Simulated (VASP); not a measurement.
Crystal: ScPd3.

```
Sc Pd
1.0
     3.97965    0.00000    0.00000
     0.00000    3.97965    0.00000
     0.00000    0.00000    3.97965
Sc Pd
1 3
Direct
  0.00000 0.00000 0.00000
  0.50000 0.50000 0.00000
  0.50000 0.00000 0.50000
  0.00000 0.50000 0.50000
```

The cell comes from a database or a generator and needn't be the stable form of this composition.

```yaml
Program: VASP 6.6.1
Task: relaxation of cell and atoms
Functional: PBE
Potentials_or_basis: VASP PAW PBE potentials, release 64 (Sc_sv, Pd)
Cutoff: 600 eV
k_mesh: 4 × 4 × 4
Occupations: gaussian, width 0.1 eV
Spin: no spin polarisation
```

At the start: pressure 3.2 GPa; volume 15.76 Å³/atom.

Task: How do energy, volume and symmetry change on relaxing?

Result: Over 3 steps the energy falls by 3.3 meV/atom and the volume is 16.09 Å³/atom (+2.1 %); space group Pm-3m (No. 221, to 0.05 Å).

Step by step:
| step | energy change (eV) | largest force (eV/Å) | pressure (GPa) | volume (Å³) |
| --- | --- | --- | --- | --- |
| 1 | 0.0000 | 0.0000 | 3.24 | 63.03 |
| 2 | 0.0047 | 0.0000 | -3.43 | 65.98 |
| 3 | -0.0131 | 0.0000 | -0.01 | 64.36 |

Final structure:
```
Sc Pd
1.0
     4.00754    0.00000    0.00000
     0.00000    4.00754    0.00000
     0.00000    0.00000    4.00754
Sc Pd
1 3
Direct
  0.00000 0.00000 0.00000
  0.50000 0.50000 0.00000
  0.50000 0.00000 0.50000
  0.00000 0.50000 0.50000
```

Caveat: the k mesh is coarse (spacing up to 0.39 Å⁻¹), so the values aren't converged.

Time and hardware: the PBE cell relaxation behind this (4 atoms in its input) took 67 s (wall time) on one MPI rank of Intel Xeon Platinum 8375C (Ice Lake). Launch command: `mpirun -np 1 vasp_std > vasp.out`. The host was shared, so the time is rough.
